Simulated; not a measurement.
Crystal: ScGa3.

```
CELL_PARAMETERS angstrom
4.09500 0.00000 0.00000
0.00000 4.09500 0.00000
0.00000 0.00000 4.09500
ATOMIC_POSITIONS crystal
Ga 0.50000 0.50000 0.00000
Ga 0.50000 0.00000 0.50000
Ga 0.00000 0.50000 0.50000
Sc 0.00000 0.00000 0.00000
```

| Property | Result |
| --- | --- |
| Program | unnamed code |
| Task | relaxation of cell and atoms |
| Functional | BLYP |
| Dispersion | D3(BJ) |
| Potentials or basis | built-in PAW |
| Cutoff | 420 eV (not typed: the program's choice for these potentials) |
| k mesh | 7 × 7 × 7 |
| Occupations | fermi-dirac, width 0.05 eV |
| Spin | no spin polarisation |

At the start: volume 17.17 Å³/atom.

Task: Where does the relaxation end?

Result: It ends after 4 steps and the volume is 16.59 Å³/atom (-3.4 %); space group Pm-3m (No. 221, to 0.05 Å).

The path:
```
step  energy change (eV)  largest force (eV/Å)  volume (Å³)
   1              0.0000                0.0000        68.67
   2             -0.0166                0.0000        65.66
   3             -0.0178                0.0000        66.35
   4             -0.0172                0.0000        66.35
```

Final structure:
```cif
data_structure
_symmetry_space_group_name_H-M 'P 1'
_symmetry_Int_Tables_number 1
_cell_length_a 4.0483
_cell_length_b 4.0483
_cell_length_c 4.0483
_cell_angle_alpha 90.000
_cell_angle_beta 90.000
_cell_angle_gamma 90.000
_cell_volume 66.35
loop_
_atom_site_label
_atom_site_type_symbol
_atom_site_fract_x
_atom_site_fract_y
_atom_site_fract_z
_atom_site_occupancy
Ga1 Ga 0.50000 0.50000 0.00000 1
Ga2 Ga 0.50000 0.00000 0.50000 1
Ga3 Ga 0.00000 0.50000 0.50000 1
Sc1 Sc 0.00000 0.00000 0.00000 1
```

Caveat: the plane-wave basis is chosen anew once the cell has moved, so the energies of steps on either side of that aren't comparable; pairwise dispersion overbinds metals, which lowers pressure and volume; the PAW data sets come from PBE, with cores solved anew for the run's functional, which leaves a small shift of forces and pressure.

Time and hardware: the BLYP+D3(BJ) cell relaxation behind this (4 atoms in its input) took 5.6 s on 2 threads of Arm Neoverse V2, with a peak memory of 0.37 GiB. Command: `dft run input.yaml --threads 2 --pin off --max-ram 5632MiB --backend cpu --events-out ev --progress --plain --runs-dir out`. The host was shared with other jobs. The program was a development build.
